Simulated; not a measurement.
## Li$_{2}$MnO$_{2}$: computed properties

The calculation used DFT PBEsol, scalar-relativistic, plane waves, PAW.

Settings: cutoff 420 eV, Γ-centred mesh 12×12×6 on the computed 5-atom cell, Gaussian smearing of 0.02 eV; collinear spin from starting moments 0 0 4.55 0.16 0.16 μB.

The structure is relaxed at this level of theory with its symmetry kept. Whether it is the stable form of this composition wasn't checked.

```cif
data_structure
_symmetry_space_group_name_H-M 'P 1'
_symmetry_Int_Tables_number 1
_cell_length_a 3.1650
_cell_length_b 3.1650
_cell_length_c 5.2304
_cell_angle_alpha 90.000
_cell_angle_beta 90.000
_cell_angle_gamma 120.000
_cell_volume 45.38
loop_
_atom_site_label
_atom_site_type_symbol
_atom_site_fract_x
_atom_site_fract_y
_atom_site_fract_z
_atom_site_occupancy
Li1 Li 0.66667 0.33333 0.36672 1
Li2 Li 0.33333 0.66667 0.63328 1
Mn1 Mn 0.00000 0.00000 0.00000 1
O1 O 0.33333 0.66667 0.24528 1
O2 O 0.66667 0.33333 0.75472 1
```

| Item | Value |
| --- | --- |
| Space group | P-3m1 (No. 164) |
| Volume per atom | 9.08 Å³ |
| Formation energy from the elements' standard states (uncorrected) | -1.568 eV/atom |
| Kohn–Sham band gap | 0.96 eV, direct at M |
| Löwdin character of the top 1 eV of the valence band | Mn 3d 64 %, O 2p 31 % |
| Löwdin character of the lowest 1 eV of the conduction band | Mn 3d 87 %, unprojected 5 % (semilocal functionals without a Hubbard U place empty 3d levels too low) |
| Electron masses at the edge by Cartesian direction of the standard setting (m_e; degenerate bands sorted by energy; no spin-orbit coupling) | x: 0.64; y: 2.1; z: 21 |
| Hole masses at the edge by Cartesian direction of the standard setting (m_e; degenerate bands sorted by energy; no spin-orbit coupling) | x: 1.7; y: 5.2; z: 2.5 |
| Bulk modulus | 113 GPa |
| Its pressure derivative | 4.6 |
| Bader charges (e) | Li (2 in the cell) 0.85, Mn (1 in the cell) 1.32, O (2 in the cell) -1.52 |
| Total moment | 5.00 μB per cell |
| Site moments (μB; atoms counted from 1 over the whole cell) | Mn (atom 3) 4.14, O (atom 4) 0.14, O (atom 5) 0.14 |

Only this magnetic start was tried.

Cost: 8 runs of about 12 core-minutes in all, on AMD EPYC 7571 (shared hosts).